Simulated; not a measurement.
A surface is cut from this relaxed crystal of SrHg:

```
Sr Hg
1.0
     4.01591    0.00000    0.00000
     0.00000    4.01591    0.00000
     0.00000    0.00000    4.01591
Sr Hg
1 1
Cartesian
  2.0080 2.0080 2.0080
  0.0000 0.0000 0.0000
```

Miller indices refer to the conventional cell of Pm-3m (No. 221), a = 4.016 Å, b = 4.016 Å, c = 4.016 Å, α = 90.00°, β = 90.00°, γ = 90.00°.

The (100) slab of 6 planes, 10.0 Å thick with 15 Å of vacuum as cut; outer planes Hg (top) and Sr (bottom).

Computed with DFT PBE, scalar-relativistic, plane waves, PAW. Plane waves to 420 eV, a k mesh through Γ of 9×9×1 on the computed 6-atom cell and Gaussian smearing (0.10 eV); no spin polarisation. A dipole correction removes the field between periodic images along c.

Results for the relaxed slab:

| Property | Result |
| --- | --- |
| Surface energy (mean of both faces) | 0.60 J/m² |
| Work function | 3.77 eV (top), 2.80 eV (bottom) |
| Dipole of the slab along +c, per cell | -0.09 e·Å |

Relaxation lowers the energy by 0.009 J/m² a face; the largest move is 0.106 Å.

```tsv
plane (bottom to top)	atoms	spacing to next, bulk (Å)	relaxed (Å)	change (%)
1	Sr	2.008	1.842	-8.3
2	Hg	2.008	2.069	+3.1
3	Sr	2.008	1.998	-0.5
4	Hg	2.008	2.028	+1.0
5	Sr	2.008	1.945	-3.1
6	Hg
```

Spin-orbit coupling is left out, which matters for the bands of heavy elements.

Wall time of the runs, where recorded: PBE cell relaxation (2 atoms), 8.6 s on 2 threads of Arm Neoverse V1; PBE single point (2 runs, 2 to 6 atoms), 4.3 to 83 s each on one thread of Arm Neoverse N1; PBE relaxation (6 atoms), 5 min on one thread of Arm Neoverse N1. Each time covers all that its run computed. The hosts were shared, and the program was a development build.
